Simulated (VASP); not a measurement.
Runs of VASP 6.6.1 on MnRh. Symmetry: Pm-3m, No. 221, cubic system. Conventional cell: a = 3.044 Å, b = 3.044 Å, c = 3.044 Å, α = 90.00°, β = 90.00°, γ = 90.00°. Rh (site symmetry m-3m) is surrounded by 8 Mn at 2.64 Å. Around Mn (site symmetry m-3m) lie 8 Rh at 2.64 Å. 

```csv
task,level,potentials or basis,spin,U,cell,cutoff (eV),smearing,LDAUTYPE,hund's J,other keys,gap on the mesh (eV),pressure (GPa),moment (μB)
optical spectrum,SCAN+D3(BJ)+U,"VASP PAW PBE potentials, release 64 (Rh_pv, Mn_pv)","collinear, random start","Mn d U = 5.3 eV, Rh d U = 5.3 eV",as given,520,methfessel-paxton 0.2 eV,-,-,-,none,(a),5.27
single point,PBE,"VASP PAW PBE potentials, release 64 (Rh_GW, Mn_GW)","collinear, ferromagnetic start",-,as given,550,gaussian 0.02 eV,-,-,-,none,-2.8,4.10
density of states,r2SCAN+U,"VASP PAW PBE potentials, release 64 (Rh_pv, Mn_pv)","collinear, antiferromagnetic start","Mn d U = 6 eV, Rh d U = 2 eV","atoms moved at random, drawn with an rms of 0.05 Å",520,tetrahedron,-,-,-,none,13.3,4.98
relaxation of the atoms,PBE+U,"VASP PAW PBE potentials, release 64 (Rh_sv_GW, Mn_sv_GW)","collinear, random start","Mn d U = 2 eV, J = 0.5 eV, Rh d U = 6 eV, J = 0.5 eV",atoms relaxed from: volume scaled by 0.92,600,methfessel-paxton 0.1 eV,2,0.5,ISMEAR = 1; SIGMA = 0.1,none,17.7,4.38
```

Alike in all rows: k mesh 9 × 9 × 9.

**Question.** Estimate the missing entries.

**Answer.** (a) 9.9.

Caveats: the U is typed as a test and isn't derived for this compound (some runs); the PAW data sets were made with another functional, which shifts forces and pressure a little (some runs); spectra need much finer meshes, so this one isn't converged (some runs); independent-particle spectra lack excitons (some runs); the intraband (Drude) part of a metal's response may be missing (some runs); pairwise dispersion overbinds metals, which lowers pressure and volume (some runs); tetrahedron occupations give inexact forces and stress in metals (some runs).

A k mesh can miss the band edges, and the runs leave out spin-orbit coupling on Rh.

A gap of «none» marks a metal or a gap under the smearing width.

The runs don't all hold the same shells in valence.

Cost: 4 timed runs behind this (inputs of 2 atoms) took 31 s to 33 min of wall time each, on one MPI rank of Intel Xeon Platinum 8488C (Sapphire Rapids). For example: PBE single point, 31 s; PBE+U relaxation, 56 s. Launch command: `mpirun -np 1 vasp_std > vasp.out`. The times give a sense of scale, and aren't a controlled comparison. The hosts were shared with other jobs, which can slow a run.
